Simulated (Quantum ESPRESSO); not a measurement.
# LaSb under changes of volume

One of the cells (34.170 Å³/atom); the others are scaled copies at fixed shape and fractional positions:

```
CELL_PARAMETERS angstrom
0.00000 3.24500 3.24500
3.24500 0.00000 3.24500
3.24500 3.24500 0.00000
ATOMIC_POSITIONS crystal
La 0.00000 0.00000 0.00000
Sb 0.50000 0.50000 0.50000
```

* Program: Quantum ESPRESSO 7.5
* Functional: LDA
* Potentials or basis: GBRV 1.5 LDA
* Cutoff: 612 eV
* Density cutoff: 4898 eV
* k mesh: 7 × 7 × 7
* Occupations: fermi-dirac, width 0.05 eV
* Spin: no spin polarisation

```tsv
volume (Å³/atom)	energy over the lowest point (meV/atom)	pressure (GPa)
32.120	?	?
32.803	0.00	-0.1
33.487	2.44	-1.3
34.170	9.89	-2.4
34.853	21.78	-3.4
35.537	37.61	-4.3
36.220	57.02	-5.1
```

**Question.** What does the run at 32.120 Å³/atom give?

**Answer.** Energy over the lowest point 3.08 meV/atom; pressure 1.3 GPa.

Worked out: A Birch-Murnaghan fit of order 3 (a polynomial in V^(-2/3)) to the other rows has its minimum at 32.83 Å³/atom with B0 = V·E''(V) = 63 GPa and B' = 4.5. It gives 3.13 meV/atom at 32.120 Å³/atom, against the run's 3.08, and -dE/dV = 1.4 GPa, against 1.3.

Energies are extrapolated to zero smearing.

Timing: 7 timed runs behind this (LDA single point; inputs of 2 atoms) took 15 to 18 s of wall time each (median 16 s), on 2 MPI ranks of Intel Xeon 6975P-C (Granite Rapids). Launch command: `OMP_NUM_THREADS=1 mpirun -n 2 pw.x -nk 2 -in pw.in > pw.out`. The hosts were shared with other jobs.
